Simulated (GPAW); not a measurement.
Crystal: In.

```
In
1.0
    -1.88253    1.88253    1.88253
     1.88253   -1.88253    1.88253
     1.88253    1.88253   -1.88253
In
1
Cartesian
  0.0000 0.0000 0.0000
```

This isn't the form of In at room conditions, which is tetragonal.

* Program: GPAW 26.7.0
* Task: relaxation of cell and atoms
* Functional: RPBE
* Potentials or basis: the program's PAW data sets (release 1.2.1) made for this functional
* Cutoff: 600 eV
* Basis: pw
* k mesh: 10 × 10 × 10
* Occupations: fermi-dirac, width 0.05 eV
* Spin: no spin polarisation

At the start: pressure 2.8 GPa; volume 26.69 Å³/atom.

Q: Where does the relaxation end?

A: Over 4 steps the energy falls by 18.7 meV/atom and the volume is 28.84 Å³/atom (+8.1 %); space group Im-3m (No. 229, to 0.05 Å).

The path:
```csv
step,energy change (eV),largest force (eV/Å),pressure (GPa),volume (Å³)
1,0.0000,0.0000,2.78,26.69
2,-0.0081,0.0000,1.98,27.22
3,-0.0185,0.0000,0.16,28.70
4,-0.0187,0.0000,0.01,28.84
```

Final structure:
```xyz
1
Lattice="-1.9319 1.9319 1.9319 1.9319 -1.9319 1.9319 1.9319 1.9319 -1.9319" Properties=species:S:1:pos:R:3 pbc="T T T"
In    0.0000    0.0000    0.0000
```

Caveat: the real-space grid changes only in steps as the cell moves.

Run time: the RPBE cell relaxation behind this took 54 s of wall time on one thread of Arm Neoverse N1. The host was shared with other jobs.
